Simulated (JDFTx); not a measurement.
The system is HgBr (Kuzminite).

```
Hg Br
1.0
    -2.33000    2.33000    5.56000
     2.33000   -2.33000    5.56000
     2.33000    2.33000   -5.56000
Hg Br
2 2
Direct
  0.88400 0.88400 0.00000
  0.11600 0.11600 0.00000
  0.65300 0.65300 0.00000
  0.34700 0.34700 0.00000
```

| Quantity | Value |
| --- | --- |
| Program | JDFTx 1.7.0 (patched build) |
| Task | relaxation of cell and atoms |
| Functional | LDA |
| Potentials or basis | PseudoDojo-SR-LDA-0.4.1-standard with smoothed tails |
| Cutoff | 816 eV |
| Density cutoff | 6531 eV |
| k mesh | 4 × 4 × 4 |
| Occupations | fermi-dirac, width 0.05 eV |
| Spin | no spin polarisation |

At the start: pressure -2.4 GPa; volume 30.18 Å³/atom.

Problem. Where does the relaxation end?

Solution. Over 18 steps the energy falls by 19.7 meV/atom and the volume is 27.50 Å³/atom (-8.9 %); space group I4/mmm (No. 139, to 0.05 Å).

The path:
```tsv
step	energy change (eV)	largest force (eV/Å)	pressure (GPa)	volume (Å³)
1	0.0000	0.2090	-2.44	120.74
2	-0.0145	0.1114	-2.04	119.90
3	-0.0350	0.0442	-1.22	117.94
4	-0.0460	0.0942	-0.86	116.48
5	-0.0557	0.0824	-0.52	115.00
6	-0.0661	0.0640	-0.31	113.30
7	-0.0753	0.0173	0.03	110.88
8	-0.0758	0.1057	-0.48	111.08
9	-0.0759	0.0789	-0.51	111.33
10	-0.0761	0.0508	-0.49	111.59
11	-0.0770	0.0178	-0.22	111.35
12	-0.0776	0.0129	-0.14	110.99
13	-0.0787	0.0073	0.03	110.10
14	-0.0788	0.0129	-0.05	110.08
15	-0.0788	0.0104	-0.07	110.12
16	-0.0788	0.0075	-0.04	110.13
17	-0.0789	0.0030	-0.01	110.03
18	-0.0789	0.0022	-0.02	110.00
```

Final structure:
```
CELL_PARAMETERS angstrom
-2.22907 2.22907 5.53482
2.22907 -2.22907 5.53482
2.22907 2.22907 -5.53482
ATOMIC_POSITIONS crystal
Hg 0.88449 0.88449 0.00000
Hg 0.11551 0.11551 0.00000
Br 0.65330 0.65330 0.00000
Br 0.34670 0.34670 0.00000
```

Caveat: the k mesh is coarse (spacing up to 0.48 Å⁻¹), so the values aren't converged; the plane waves are those of the starting cell, so after so large a change of volume the result is rough.

Time and hardware: the LDA cell relaxation behind this (4 atoms in its input) needed 18 min on 2 threads of Arm Neoverse V1. Command: `jdftx -c 2 -i HgBr.in -o HgBr.out`. The host was shared, so the time is rough.
